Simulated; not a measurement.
Sensitivity of the gradients in Na₂CS₃ to the input

This input was run with an electronic-structure code:

```yaml
crystal:
  lattice:
    - [5.082141, -3.197539, 0.0]
    - [5.082141, 3.197539, 0.0]
    - [-2.554256, 0.0, 8.241929]
  atoms:
    - { symbol: Na, position: [0.431216, 0.83308, 0.608943] }
    - { symbol: Na, position: [0.16692, 0.568784, 0.891057] }
    - { symbol: Na, position: [0.83308, 0.431216, 0.108943] }
    - { symbol: Na, position: [0.568784, 0.16692, 0.391057] }
    - { symbol: C, position: [0.911326, 0.088674, 0.75] }
    - { symbol: C, position: [0.088674, 0.911326, 0.25] }
    - { symbol: S, position: [0.641455, 0.358545, 0.75] }
    - { symbol: S, position: [0.358545, 0.641455, 0.25] }
    - { symbol: S, position: [0.91722, 0.82166, 0.61461] }
    - { symbol: S, position: [0.17834, 0.08278, 0.88539] }
    - { symbol: S, position: [0.08278, 0.17834, 0.38539] }
    - { symbol: S, position: [0.82166, 0.91722, 0.11461] }
kpoints:
  mp_grid: { grid: [5, 5, 4] }
scf:
  occupations: { method: fermi_dirac, width: 0.02 }
  convergence: { dr2_threshold: 1.0e-09 }
hamiltonian:
  xc: revpbe
  pseudopotentials: { kind: paw }
output:
  forces: true
  stress: true
  populations: true
  efg:
    quadrupole_moments_barn: { Na: 0.104, S: -0.0694 }
    contact_densities: true
  write_density: true
  write_potential: true
  elf: true
  volumetric_format: npy
basis:
  ecutrho_ratio: 6
```

```sh
dft run input.yaml --threads 1 --pin off --max-ram 2560MiB --backend cpu --events-out ev --progress --plain --runs-dir out
```

It converged. Of its output the block on the nuclei alone is shown, without the SCF iterations, energies, forces and stress (one atom of each set):

```
--- PAW observables at the nuclei: V_zz in 10²¹ V/m², potentials from the cell's mean, atoms counted from 1 ---
  atom   1  Na V_zz =    +0.492337   η = 0.8053   by run symmetry: allowed   C_q = +1.2381 MHz
            electrostatic potential = -975.068399 V   contact ρ = 5910.175775 e/Å³
  atom   5  C  V_zz =    +2.986603   η = 0.0834   by run symmetry: allowed
            electrostatic potential = -407.334790 V   contact ρ = 870.201548 e/Å³
  atom   7  S  V_zz =   +18.887605   η = 0.8196   by run symmetry: allowed   C_q = -31.6950 MHz
            electrostatic potential = -1628.966748 V   contact ρ = 19779.749620 e/Å³
  atom   9  S  V_zz =   +18.525811   η = 0.7984   by run symmetry: allowed   C_q = -31.0879 MHz
            electrostatic potential = -1628.951005 V   contact ρ = 19780.615399 e/Å³
```

Task: Can these gradients be trusted, and how do they compare with a run on standard settings?

Result: They agree with the standard run. Against the standard input the change is `scf.convergence.dr2_threshold`: not typed → 1e-09; `hamiltonian.xc`: pbe → revpbe; `basis.ecutrho_ratio`: not typed → 6. A site carries the number of its first atom; V_zz in 10²¹ V/m².

```tsv
site	atom	V_zz standard	η standard	V_zz here	η here
Na	1	0.47	0.83	0.49	0.81
C	5	3.00	0.08	2.99	0.08
S7	7	18.70	0.83	18.89	0.82
S9	9	18.33	0.81	18.53	0.80
```

The largest change of V_zz is on S9, from 18.33 to 18.53. In per cent, |V_zz| changes by 0 on C, +1 on S (all sites that start above 0.5). SCF iterations: 7 and 9.

Cost: of two timed runs behind this (inputs of 12 atoms), the shorter took 34 s of wall time and the longer 39 s, on one thread of Arm Neoverse V1. The hosts were shared, and the program was a development build.
